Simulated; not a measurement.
SrBiAu, a database entry at a rescaled volume

```
Sr Au Bi
1.0
     2.42142    4.19402    0.00000
    -2.42142    4.19402    0.00000
     0.00000    0.00000    8.76357
Sr Au Bi
2 2 2
Cartesian
  -0.0002 2.7962 2.1909
  -0.0002 5.5919 6.5727
  0.0000 0.0000 0.0000
  0.0000 0.0000 4.3818
  -0.0002 2.7962 6.5727
  -0.0002 5.5919 2.1909
```

Level: PBE, spin-orbit coupling; 420 eV; 6×6×3 Γ-centred mesh; fermi-dirac occupations (width 0.0106 eV); the program, fixed geometry.

The state carries no moments; the state need not be the lowest.

(1) Is it stable against the elements?

(2) What happens at the Fermi level?

(3) Give the Bader charges.

(4) What does the stress say?

(5) Are the atoms at rest?

Origin: a database entry at a rescaled volume.

Answers

(1) 0.22 eV an atom against the elements' usual phases (free molecules for gases, crystals otherwise, with no correction for O₂ or N₂), so at this geometry it isn't bound against them. Relaxing would lower it.

(2) It is a metal, with about 3.6 states/eV a cell as the mean within 0.25 eV of the Fermi level, mostly Bi p (67 %).

(3) Bader charges in e: Sr +1.24, Bi -0.47, Au -0.76. In the mean Sr gives up most and Au takes most.

(4) The pressure is 8.9 GPa (compression positive), so with the atoms held at these fractions the cell would first expand. The principal stresses -6.7, 16.7, 16.7 GPa differ, so its shape would change too.

(5) The forces vanish by the symmetry of the sites.

Timing: the run behind this (6 atoms in its input) took 3.3 min (wall time) on 2 threads (processor not recorded). The program was a development build.
